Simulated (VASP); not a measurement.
# Settings for CsBr: self-consistent run

CsBr, Pm (no. 6), 2 atoms in the cell. PBE; PAW potentials Cs_sv, Br (PBE set). VASP 6.6.1. The atoms are moved at random off their ideal places.

Wanted: energy within 1 meV/atom; forces within 0.005 eV/Å; pressure within 0.1 GPa.

POSCAR:
```
CsBr
1.0
    4.3256222200      0.0000000000      0.0000000000
    0.0000000000      4.3256222200      0.0000000000
    0.0000000000      0.0000000000      4.3256222200
Cs Br
1 1
Direct
   -0.0045050000      0.0014250000      0.0023340000
    0.5012360000      0.4999500000      0.5024070000
```

## One numerical tag moved

| One numerical tag moved | Energy less reference (meV/atom) | Forces, largest deviation (eV/Å) | Pressure (GPa) | SCF iterations | Time (s) |
|---|---|---|---|---|---|
| default | 0.0 | 0.0000 | 0.65 | 13 | 18 |
| LCORR = F | 0.0 | 0.0000 | 0.65 | 13 | 17 |
| RANDOM_GENERATOR = pcg_32 | 0.0 | 0.0000 | 0.65 | 13 | 17 |
| NDAV = 2 | 0.0 | 0.0000 | 0.65 | 13 | 17 |
| LDIAG = F | 0.0 | 0.0000 | 0.65 | 14 | 21 |
| EBREAK = 0.0001 | 0.0 | 0.0000 | 0.65 | 15 | 17 |
| DEPER = 0.05 | 0.0 | 0.0000 | 0.65 | 14 | 26 |
| WEIMIN = 0.0 | 0.0 | 0.0000 | 0.65 | 13 | 16 |
| DEPER = 0.6 | 0.0 | 0.0000 | 0.65 | 13 | 18 |

## Question

For each series: keep the first row unless others stay within half of the tolerance and take at least 30 % less time, and then take the fastest.

## Answer

- one numerical tag moved: default

## The input

INCAR:
```
SYSTEM = CsBr
PREC = Accurate
ENCUT = 520
EDIFF = 1E-7
ISMEAR = 0
SIGMA = 0.02
LREAL = .False.
LASPH = .True.
ALGO = Normal
NELM = 100
ISIF = 2
LWAVE = .False.
LCHARG = .False.
```

KPOINTS:
```
k-points
0
Gamma
  5 5 5
```

Commands:
```
cat potpaw_PBE.64/Cs_sv/POTCAR potpaw_PBE.64/Br/POTCAR > POTCAR
mpirun -np 1 vasp_std > vasp.out
```

The chosen input took VASP 6.6.1 18 s on 1 core (Intel Xeon 6975P-C (Granite Rapids)), a shared host.
